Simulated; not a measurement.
These are results of an electronic-structure code, DFT PBE, scalar-relativistic, plane waves, PAW, not measurements. Cutoff 420 eV, Γ-centred meshes of about 0.25 Å⁻¹ or finer for metals and 0.3 Å⁻¹ for insulators (2π included), Gaussian smearing. No spin polarisation. Cell and atoms relax within the symmetry of the start, first on a coarse mesh.

One candidate of a structure search for WC was built on the sites of a database cell of HgS (P3_221), with a guessed size:

```
CELL_PARAMETERS angstrom
3.48664 0.00000 0.00000
-1.74332 3.01952 0.00000
0.00000 0.00000 7.98772
ATOMIC_POSITIONS crystal
W 0.71980 0.00000 0.66667
W 0.00000 0.71980 0.33333
W 0.28020 0.28020 0.00000
C 0.48890 0.00000 0.16667
C 0.00000 0.48890 0.83333
C 0.51110 0.51110 0.50000
```

Task: Where does the relaxation end?

Result: It goes from P3_221 at 14.0 Å³/atom to Fm-3m at 10.5 Å³/atom, and is of the rock salt type. Conventional cell: a = 4.380 Å. W is surrounded by 6 C at 2.19 Å; C is surrounded by 6 W at 2.19 Å.

```yaml
crystal:
  lattice:
    - [0.00000, 2.18990, 2.18990]
    - [2.18990, 0.00000, 2.18990]
    - [2.18990, 2.18990, 0.00000]
  atoms:
    - { symbol: W, position: [0.00000, 0.00000, 0.00000] }
    - { symbol: C, position: [0.50000, 0.50000, 0.50000] }
```

Task: How far does this end lie above the lowest WC cell of the search, and what is that cell?

Result: It lies 0.45 eV/atom above the lowest cell, into which a measured cell (COD) also relaxes. That cell is of the tungsten carbide type. Space group P-6m2 (No. 187), hexagonal, a = 2.922 Å, c = 2.847 Å. Around W lie 6 C at 2.21 Å and 8 W at 2.85–2.92 Å; C is surrounded by 6 W at 2.21 Å. Counting C atoms around W (those within 1.25 times the shortest such distance or 1.15 times the sum of covalent radii), the guess's end and the lowest cell both have W 6. The lowest cell has 10.5 Å³/atom and no gap on its mesh; the guess's end has none either.

Spin–orbit coupling, which can matter for W, is left out. The guess's end is held by its symmetry and can be a saddle point. Forms with larger cells weren't tried and may lie lower. Some structure types and database cells were kept out of the candidates from the start, so a known form may be missing.

Run times: 4 of the runs behind this (PBE cell relaxation; inputs of 2 to 6 atoms) took 21 to 82 s of wall time each, on one thread of Arm Neoverse V2. Launch command: `dft run input.yaml --threads 1 --pin off --max-ram 2560MiB --backend cpu --events-out ev --progress --plain --runs-dir out`. The hosts were shared, so the times are rough. The program was a development build.
